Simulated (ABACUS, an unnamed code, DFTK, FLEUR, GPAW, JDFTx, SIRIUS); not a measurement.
**SiRu: 7 runs at one level of theory**

```
Ru Si
1.0
     2.91612    0.00000    0.00000
     0.00000    2.91612    0.00000
     0.00000    0.00000    2.91612
Ru Si
1 1
Direct
  0.99324 0.98727 0.99249
  0.49619 0.51272 0.50974
```

The cell comes from a database or a generator and needn't be the stable form of this composition.

Atoms were shifted at random by some hundredths of an Å from the given cell, which wasn't relaxed again for these runs.

Alike in all runs: task single point; functional PBEsol; k mesh 9 × 9 × 9; occupations fermi-dirac, width 0.05 eV; no spin polarisation; no spin-orbit coupling. Pressure is positive in compression and, in plane waves, holds the error of the finite cutoff.

```tsv
program and potentials	plane-wave cutoff (eV)	notes	pressure (GPa)	largest force (eV/Å)	energy over the undisturbed cell (meV/atom)
ABACUS, PseudoDojo NC SR 0.4.1 PBEsol standard, plane waves	1143	-	?	?	?
GPAW, PAW data sets generated for this functional	600	-	0.54	0.460	10.32
unnamed code, all-electron LAPW, scalar-relativistic	-	-	-0.71	0.439	-
FLEUR, all-electron, FLAPW	-	-	-	0.440	9.94
DFTK, PseudoDojo SR PBEsol 0.4.1 standard (PBEsol)	1143	-	-0.55	0.448	10.07
JDFTx, PseudoDojo-SR-PBEsol-0.4.1-standard with smoothed tails	1143	-	-0.55	0.448	10.07
SIRIUS, PseudoDojo 0.4.1 PBEsol standard (scalar relativistic)	1152	-	-0.54	0.448	10.07
```

Estimate from the other rows what the run with ABACUS, PseudoDojo NC SR 0.4.1 PBEsol standard, plane waves gave.

Pressure -0.54 GPa; largest force 0.449 eV/Å; energy over the undisturbed cell 10.07 meV/atom. The other rows, which needn't bracket it: pressure -0.71 to 0.54; largest force 0.439 to 0.460; energy over the undisturbed cell 9.94 to 10.32.

Cost (inputs of 2 atoms): PBEsol single point in the unnamed code, 40 s on one thread. The hosts were shared with other jobs. The unnamed code was a development build.
